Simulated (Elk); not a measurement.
An Elk run on Fe$_{3}$Si with settings drawn from a wide range, so not all are converged; totals and levels move with the basis, and no second program has checked them. The calculation used DFT, PBE, all-electron APW+lo, Dirac cores, scalar-relativistic bands (Elk 11.2.3 with local patches). Elk's input is in atomic units.

Command: `OMP_NUM_THREADS=1 elk` The run took 25 min on 1 thread of Arm Neoverse N1 (shared host), peak memory 0.21 GiB.

```
tasks
  0
  110
  115
  15
  10
  21

xctype
  20

rgkmax
  7

gmaxvr
  16

lmaxapw
  9

lmaxo
  6

lmaxi
  4

nrmtscf
  2

nempty
  8

epspot
  1e-07

epsengy
  0.0001

maxscl
  60

swidth
  0.002

stype
  0

lradstp
  4

mixtype
  1

hmaxvr
  6

reducebf
  0.5

spinpol
  .true.

tforce
  .false.

sppath
  './'

avec
  0.00000000000 5.24524990484 5.24524990484
  5.24524990484 0.00000000000 5.24524990484
  5.24524990484 5.24524990484 0.00000000000

atoms
  2
  'Fe.in'
  3
  0.750000000000 0.750000000000 0.750000000000   0.000 0.000 -2.000
  0.250000000000 0.250000000000 0.250000000000   0.000 0.000 -2.000
  0.500000000000 0.500000000000 0.500000000000   0.000 0.000 -2.000
  'Si.in'
  1
  0.000000000000 0.000000000000 0.000000000000   0.000 0.000 0.000

ngridk
  10 10 10

wplot
  120 100 1
  -0.55 0.3

plot1d
  8 30
  0.0000000000 0.0000000000 0.0000000000
  0.5000000000 0.0000000000 0.5000000000
  0.6250000000 0.2500000000 0.6250000000
  0.3750000000 0.3750000000 0.7500000000
  0.0000000000 0.0000000000 0.0000000000
  0.5000000000 0.5000000000 0.5000000000
  0.5000000000 0.2500000000 0.7500000000
  0.5000000000 0.0000000000 0.5000000000
```

Muffin-tin radii in the species files: Si 1.75, Fe 1.90 bohr.

The cell is the one relaxed in the Materials Project (mp-2199), not relaxed further here; entries there can be hypothetical. The listed cell was then made from it by scaling, straining or moving an atom.

Problem. What does the run give?

Solution. It did not converge (60 SCF iterations).
```
Warning(gndstate): failed to reach self-consistency after 60 loops
```
